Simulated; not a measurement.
## P2W (Cmc2_1): electronic heat capacity and spin susceptibility from the density of states

All numbers below come from DFT PBE, scalar-relativistic, plane waves, PAW.

Cutoff 420 eV; k points 12×12×8 on the computed 6-atom cell (Γ-centred); Gaussian smearing, width 0.10 eV; no spin polarisation.

Relaxed cell: Cmc2_1, a = 3.187 Å, b = 11.213 Å, c = 5.005 Å, α = 90.00°, β = 90.00°, γ = 90.00°, 6 atoms in the primitive cell. Whether it is the stable form of this composition wasn't checked.

The density of states at the Fermi level is 1.157 states/eV in the cell of 6 atoms (2 formula units; both spins, tetrahedra on a 18×18×12 mesh).

Problem. What Sommerfeld coefficient and Pauli susceptibility does this give?

Solution. Per formula unit N(E_F) = 0.579 states/eV. γ = (π²/3) k_B² N(E_F) N_A = 2.357 mJ/(mol K²) per state/eV, so γ = 1.4 mJ/(mol K²), a mole of formula units. χ_P = μ_B² N(E_F) N_A = 3.23×10⁻⁵ emu/mol per state/eV gives 1.9×10⁻⁵ emu/mol. This is the bare band result: a measured γ of the same phase is as a rule larger by a factor 1 + λ from phonons and spin fluctuations, the spin part of χ is larger by the Stoner factor, and a measured χ also holds orbital and core terms. N(E_F) at one energy is sensitive to the mesh where the density of states has sharp peaks.

Spin-orbit coupling is left out, which matters for the bands of heavy elements.

Cost: 1 run of about 5.1 core-minutes, on Arm Neoverse V2 (shared hosts).